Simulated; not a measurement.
**Energy landscape near a Ba2NCl structure**

All numbers below come from an electronic-structure code, DFT PBE, scalar-relativistic, plane waves, PAW.

Settings: cutoff 420 eV, Γ-centred mesh 9×9×9 on the computed 4-atom cell, Gaussian smearing of 0.02 eV; no spin polarisation.

Reference cell:

```
Ba N Cl
1.0
     2.06613    1.19288    7.64794
    -2.06613    1.19288    7.64794
     0.00000   -2.38576    7.64794
Ba N Cl
2 1 1
Direct
  0.23146 0.23146 0.23146
  0.76854 0.76854 0.76854
  0.50000 0.50000 0.50000
  0.00000 0.00000 0.00000
```

Each variant moves atoms of this cell by the vectors given, if any (Å), and then applies a symmetric strain (tensor components, Cartesian axes). The reference cell isn't relaxed at this level. Energies are per atom at zero smearing, counted from the lowest variant. Pressure is positive in compression.

1. strain (xx yy zz yz xz xy, %) 4.16 4.16 -4.84 0.00 0.00 0.00; moves: Ba1 (0.000, 0.000, 0.004); Ba2 (0.000, 0.000, 0.035); N3 (0.000, 0.000, 0.009); Cl4 (0.000, 0.000, -0.048)
2. strain (xx yy zz yz xz xy, %) 5.00 -0.77 -1.24 0.95 0.00 0.00; moves: Ba1 (-0.003, -0.137, 0.028); Ba2 (-0.003, 0.137, -0.028); N3 (0.021, 0.000, 0.000); Cl4 (-0.015, 0.000, 0.000)
3. strain (xx yy zz yz xz xy, %) 0.45 0.45 1.95 0.00 0.00 0.00; moves: Ba1 (0.000, 0.000, -0.085); Ba2 (0.000, 0.000, 0.085)

| result | ΔE (meV/atom) | P (GPa) | largest force (eV/Å) | gap on mesh (eV) |
| --- | --- | --- | --- | --- |
| A | 19.1 | -1.28 | 0.56 | 1.05 |
| B | 0.0 | -0.54 | 0.58 | 1.29 |
| C | 15.0 | -1.21 | 0.18 | 1.07 |

(1) Which variant gave which result?

Spin-orbit coupling is left out, which matters for the bands of heavy elements. An odd mesh misses points on the zone edge, so a gap read on it can be too wide.

Answers

(1) A is 2, B is 3, C is 1.

Cost: 3 timed runs behind this (PBE single point; inputs of 4 atoms) needed 9.1 to 50 s of wall time each, on one thread (processor not recorded). Launch command: `dft run input.yaml --threads 1 --pin off --max-ram 1331MiB --backend cpu --events-out ev --progress --plain --runs-dir out`. The program was a development build.
